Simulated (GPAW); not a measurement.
Crystal: SiC (Moissanite 3C).

```xyz
2
Lattice="0.0000 2.1790 2.1790 2.1790 0.0000 2.1790 2.1790 2.1790 0.0000" Properties=species:S:1:pos:R:3 pbc="T T T"
Si    0.0000    0.0000    0.0000
C     1.0895    1.0895    1.0895
```

Program: GPAW 26.7.0. Alike in all runs: no spin polarisation; cell as given; smearing fermi-dirac 0.05 eV.

Problem. Order these runs on this cell by their band gap on the k mesh, lowest first.
A. level BHandHLYP; potentials or basis GPAW PAW data sets (gpaw-data 1.2.1), pw; k mesh 5 × 5 × 5; cutoff (eV) 600; maxiter 60; mesh quality coarse
B. level WC; potentials or basis PAW data sets generated in the run's folder for this functional, pw; k mesh 10 × 10 × 10; cutoff (eV) 800; maxiter 150; band path GXWKGLUWLK,UX; band points 80; mesh quality not flagged
C. level rSCAN; potentials or basis GPAW PAW data sets (gpaw-data 1.2.1), pw; k mesh 10 × 10 × 10; cutoff (eV) 800; maxiter 150; band path GXWKGLUWLK,UX; band points 100; mesh quality not flagged

Solution. B (1.27 eV), C (1.74 eV), A (5.59 eV).

Caveats: some runs use coarse meshes; an odd mesh through Γ misses points on the zone boundary, where band edges often lie (some runs).

A k mesh can miss the band edges, odd and even meshes differently.

Wall times with 2 atoms in the input: WC band structure, 29 s; rSCAN band structure, 1.7 min; BHandHLYP single point, 28 min. They ran on one thread of Arm Neoverse V1. This isn't a like-for-like benchmark. The hosts were shared with other jobs.
